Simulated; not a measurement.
Runs of the program on Sn2Ir. It takes space group Fm-3m (No. 225, cubic). Conventional cell: a = 6.338 Å, b = 6.338 Å, c = 6.338 Å, α = 90.00°, β = 90.00°, γ = 90.00°. Ir (site symmetry m-3m) has 8 Sn at 2.74 Å as nearest neighbours. Sn (site symmetry -43m) has 4 Ir at 2.74 Å as nearest neighbours.

```csv
level,cutoff (eV),gap on the mesh (eV),pressure (GPa)
r2SCAN0,500,none,(a)
r2SCANh,500,none,-1.0
r2SCAN50,500,none,-6.7
HF,420,none,1.2
```

Alike in all rows: task single point; potentials or basis built-in PAW; no spin polarisation; cell as given; k mesh 4 × 4 × 4; smearing fermi-dirac 0.05 eV; the mesh is coarse, so values aren't converged.

**Question.** Estimate the missing entries.

**Answer.** (a) -3.2.

Caveats: all runs use coarse meshes; the PAW data sets come from PBE, with cores solved anew for the run's functional, which leaves a small shift of forces and pressure; the thresholds are loose for stress.

A k mesh can miss the band edges, and the runs leave out spin-orbit coupling on Ir, Sn.

A gap of «none» marks a metal or a gap under the smearing width.

Wall times with 3 atoms in the input: r2SCANh single point, 22 s; r2SCAN0 single point, 24 s; r2SCAN50 single point, 31 s; HF single point, 52 s. They ran on 2 threads of Arm Neoverse V1 or Intel Xeon Platinum 8259CL (Skylake/Cascade Lake). This isn't a like-for-like benchmark. The hosts were shared with other jobs. The program was a development build.
